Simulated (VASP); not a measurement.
Input of a VASP 6.6.1 run:

INCAR

```
SYSTEM = ScAl
PREC = Accurate ; ENCUT = 520
EDIFF = 1E-7 ; ISMEAR = 0
SIGMA = 0.1 ; LREAL = .FALSE.
LASPH = .TRUE. ; NELM = 100
ALGO = Normal ; ISIF = 2
LWAVE = .FALSE. ; LCHARG = .FALSE.
GGA = PE ; NBANDS = 14
```

The input KPOINTS:

```
regular mesh
0
G
  12 12 12
  0 0 0
```

The input POSCAR:

```
ScAl
1.0
    3.3790994156      0.0000000000      0.0000000000
    0.0000000000      3.3790994156      0.0000000000
    0.0000000000      0.0000000000      3.3790994156
Sc Al
1 1
Direct
    0.5000000000      0.5000000000      0.5000000000
    0.0000000000      0.0000000000      0.0000000000
```

Potentials or basis: VASP PAW PBE potentials, release 64 (Sc_sv, Al).

The run is started by

```console
$ cat potpaw_PBE.64/Sc_sv/POTCAR potpaw_PBE.64/Al/POTCAR > POTCAR
$ mpirun -np 1 vasp_std > vasp.out
```

Q: Estimate the pressure.

A: 0.1 GPa.

Q: What does it give for the band gap on the k mesh?

A: None (metal or under the smearing width).

Timing: the PBE single point behind this (2 atoms in its input) took 18 s on one MPI rank of Intel Xeon 6975P-C (Granite Rapids). The host was shared with other jobs, which can slow a run.
